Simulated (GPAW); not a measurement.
Runs of GPAW 26.7.0 on GaP. It takes space group F-43m (No. 216, cubic). Conventional cell: a = 5.451 Å, b = 5.451 Å, c = 5.451 Å, α = 90.00°, β = 90.00°, γ = 90.00°. Ga (site symmetry -43m) has 4 P at 2.36 Å as nearest neighbours. Around P (site symmetry -43m) lie 4 Ga at 2.36 Å. 

```csv
level,potentials or basis,eigensolver,gap on the mesh (eV),pressure (GPa),relaxed volume (Å³/atom)
RPBE,"the program's PAW data sets (release 1.2.1) made for this functional, pw",-,(b),0.0,21.84
revPBE,"the program's PAW data sets (release 1.2.1) made for this functional, pw",-,1.41,0.0,21.69
BLYP,"PAW data sets generated in the run's folder for this functional, pw",davidson,0.98,0.1,22.25
LDA,"the program's PAW data sets (release 1.2.1) made for this functional, pw",-,1.50,0.0,20.07
PBEsol,"PAW data sets generated in the run's folder for this functional, pw",-,(a),0.0,20.58
```

Alike in all rows: task relaxation of cell and atoms; no spin polarisation; cell relaxed; k mesh 8 × 8 × 8; cutoff (eV) 600; smearing fermi-dirac 0.05 eV.

Question: Fill in the values left out.

Answer: (a) 1.56; (b) 1.39.

Caveats: the data sets keep Ga 3d, Li 1s and Be 1s frozen, and some such compounds lay over 1.5 % in volume off other programs; the real-space grid changes only in steps as the cell moves.

A k mesh can miss the band edges, and the runs leave out spin-orbit coupling on Ga.

Runs at the PBE level aren't shown here.

Wall time of the runs with 2 atoms in the input: LDA cell relaxation, 26 s; PBEsol cell relaxation, 31 s; revPBE cell relaxation, 39 s; BLYP cell relaxation, 40 s; RPBE cell relaxation, 40 s. They ran on one thread of Arm Neoverse V1. Each time covers all that its run computed. The hosts were shared, so the times are rough.
